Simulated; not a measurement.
## One structure, 3 elements: CaZn, CaCd, CaHg

Plane-wave DFT with scalar-relativistic PAW potentials, cutoff 420 eV, Γ-centred meshes chosen by cell and gap, Gaussian smearing with energies taken to zero width. Every cell was relaxed (cell and atoms) in a run of its own, within the symmetry of its start. Functional: PBEsol.

All members share space group Pm-3m and the same sites; only the element on one set of sites changes (Zn, Cd, Hg). Members needn't be the stable form of their composition. Energies over the elements, where given, are against the elements' standard states in the same functional (H₂, N₂, O₂ and halogens uncorrected, Hg as a solid). The first member:

Space group Pm-3m (No. 221). a = 3.612 Å, b = 3.612 Å, c = 3.612 Å, α = 90.00°, β = 90.00°, γ = 90.00°
| atom | site | symmetry | x | y | z |
| --- | --- | --- | --- | --- | --- |
| Ca | 1a | m-3m | 0.0000 | 0.0000 | 0.0000 |
| Zn | 1b | m-3m | 0.5000 | 0.5000 | 0.5000 |

| compound | V (Å³/atom) | a (Å) | energy over elements (eV/atom) |
| --- | --- | --- | --- |
| CaZn | 23.56 | 3.612 | -0.208 |
| CaHg | 25.71 | 3.719 | -0.615 |

Question: Predict the member with Cd.

Answer: V (Å³/atom) 26.79, a (Å) 3.770, energy over elements (eV/atom) -0.359. Interpolating linearly in period between Zn and Hg would give 24.63 Å³/atom (8.0 % too small), with -0.411 eV/atom over the elements. Over the whole series the volume has no steady trend down the group (least for Zn); all are metallic on the mesh; binding against the elements strengthens. Hg is no larger than Cd here (25.71 against 26.79 Å³/atom), as one expects from the lanthanide contraction and relativistic shrinking of 6s.

Spin-orbit coupling is left out, which matters for the bands of heavy elements.

Cost: 7 timed runs behind this took 0.71 to 15 s of wall time each (median 3.4 s), on 1 to 4 threads of Arm Neoverse V1 (where recorded). Some hosts were shared, so the times are rough. The program was a development build.
